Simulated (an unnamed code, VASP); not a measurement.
Two plane-wave programs on BN

```
CELL_PARAMETERS angstrom
1.25306 0.72345 3.29487
-1.25306 0.72345 3.29487
0.00000 -1.44691 3.29487
ATOMIC_POSITIONS crystal
B 0.99970 0.99970 0.99970
N 0.33274 0.33274 0.33274
```

Alike in both runs: functional PBE; dispersion D3(BJ); k mesh 12 × 12 × 12; occupations gaussian, width 0.02 eV; no spin polarisation.

The unnamed code relaxed the structure, and its values are those at the end. VASP's run is a single point on that final structure, the one shown.

|  | VASP | unnamed code |
| --- | --- | --- |
| version | VASP 6.6.1 | unnamed code |
| potentials or method | VASP PAW PBE potentials, release 64 (B, N) | scalar-relativistic, plane waves, PAW |
| plane-wave cutoff (eV) | 520 | 420 |
| valence electrons in the cell | 8 | 8 |

|  | VASP | unnamed code | unnamed code less VASP |
| --- | --- | --- | --- |
| gap on the k mesh at the Fermi level (eV) | 4.23 | 4.24 | +0.007 |
| least direct gap on the mesh (eV) | 4.69 | 4.69 | +0.002 |
| pressure (GPa) | 0.1 | 0.0 | -0.09 |

The unnamed code warned: «structure_snapped_to_symmetry».

A k mesh can miss the band edges. PBE gaps usually lie below the measured ones, often by a third to a half.

Cost of the runs:

|  | unnamed code | VASP |
| --- | --- | --- |
| wall time | 12 s | not given |
| run on | 1 thread | 1 core |
| processor | AMD EPYC 9R45 (Zen 5) | Intel Xeon Platinum 8488C (Sapphire Rapids) |
| launch command | `dft run input.yaml --threads 1 --pin off --max-ram 2048MiB --backend cpu --events-out ev --progress --plain --runs-dir out` | `mpirun -np 1 vasp_std > vasp.out` |

Each time is that of a single run on a shared host, so it is rough. The unnamed code's time covers its whole relaxation, of 9 steps. The unnamed code was a development build. These times show the scale of the cost.
